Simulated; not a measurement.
**V2Se2O9: Field gradients at the nuclei**

The cell is a computed structure from the Materials Project (it need not be an observed phase), atoms as given.

Space group P2_1/c (No. 14); a = 8.1817, b = 10.5271, c = 10.7236 Å, β = 126.12°.

```csv
site,Wyckoff,site symmetry,x,y,z
V1,4e,1,0.1275,0.4682,0.2824
V5,4e,1,0.4813,0.3958,0.7079
Se9,4e,1,0.2510,0.1631,0.3620
Se13,4e,1,0.8122,0.3454,0.3716
O17,4e,1,0.0530,0.4118,0.1178
O21,4e,1,0.2530,0.3218,0.4182
O25,4e,1,0.8677,0.4272,0.2629
O29,4e,1,0.0076,0.6389,0.2361
O33,4e,1,0.3613,0.5440,0.3490
O37,4e,1,0.2826,0.5298,0.5791
O41,4e,1,0.2621,0.3139,0.7073
O45,4e,1,0.5853,0.2260,0.7244
O49,4e,1,0.6029,0.4484,0.8822
```

One atom of each set is listed.

The numbers come from a DFT calculation (PBE, plane waves and PAW, scalar-relativistic, 420 eV cutoff, Γ-centred 4×3×3 k-points, Fermi–Dirac smearing 0.02 eV).

C_Q = eQV_zz/h, which is 24.18 MHz for Q = 1 b and V_zz = 10²¹ V/m²; η = (V_xx − V_yy)/V_zz. ν_Q = 3|C_Q|/[2I(2I − 1)].

V-51: I = 7/2, Q = -52.00 mb; ¹⁷O: I = 5/2, Q = -25.58 mb. Quadrupole moments are those of Pyykkö's year-2017 table.

Problem. Which values are expected at the nuclei?

Solution. 

| site | atoms | first shell | C_Q (MHz) | η | ν_Q (MHz) |
| --- | --- | --- | --- | --- | --- |
| V1 | 4 | 5 O at 1.60–2.06 Å | 2.82 | 0.43 | 0.202 |
| V5 | 4 | 5 O at 1.61–1.99 Å | 4.39 | 0.31 | 0.313 |
| O17 | 4 | 1 V at 1.60 Å | -1.59 | 0.70 | 0.239 |
| O21 | 4 | 1 Se at 1.77 Å, 1 V at 1.95 Å, angle 127°; also 1 V at 2.63 Å | -7.95 | 0.35 | 1.19 |
| O25 | 4 | 1 Se at 1.71 Å, 1 V at 2.06 Å, angle 135° | -8.79 | 0.25 | 1.32 |
| O29 | 4 | 1 Se at 1.74 Å, 1 V at 1.97 Å, angle 122° | -8.35 | 0.36 | 1.25 |
| O33 | 4 | 2 V at 1.79–1.83 Å, angle 145° | 3.37 | 0.15 | 0.506 |
| O37 | 4 | 1 Se at 1.76 Å, 1 V at 1.97 Å, angle 131°; also 1 V at 2.72 Å | -8.26 | 0.36 | 1.24 |
| O41 | 4 | 1 Se at 1.73 Å, 1 V at 1.99 Å, angle 120° | -8.23 | 0.15 | 1.23 |
| O45 | 4 | 1 Se at 1.75 Å, 1 V at 1.94 Å, angle 131° | -8.27 | 0.23 | 1.24 |
| O49 | 4 | 1 V at 1.61 Å; also 2 Se at 3.00–3.19 Å | 1.60 | 0.99 | 0.240 |

At O21, O25, O29, O37, O41 and O45 V_zz points along the shorter of its two bonds, to Se (within 8°) in each case.

Se has no stable isotope with a ground-state quadrupole moment in the table, so these sites are left out.

The largest force is 1.4 eV/Å, so the atoms aren't at the calculated equilibrium and relaxing them would move these values. Where η is near 1 the sign of V_zz means little.

Timing: the run behind this (52 atoms in its input) took 4.3 min of wall time on 4 threads of Intel Xeon at 2.5 GHz (Skylake/Cascade Lake), with a peak memory of 4.9 GiB. The command was `dft run input.yaml --threads 4 --pin off --max-ram 8192MiB --backend cpu --events-out ev --progress --plain --runs-dir out`. The host was shared, and the program was a development build.
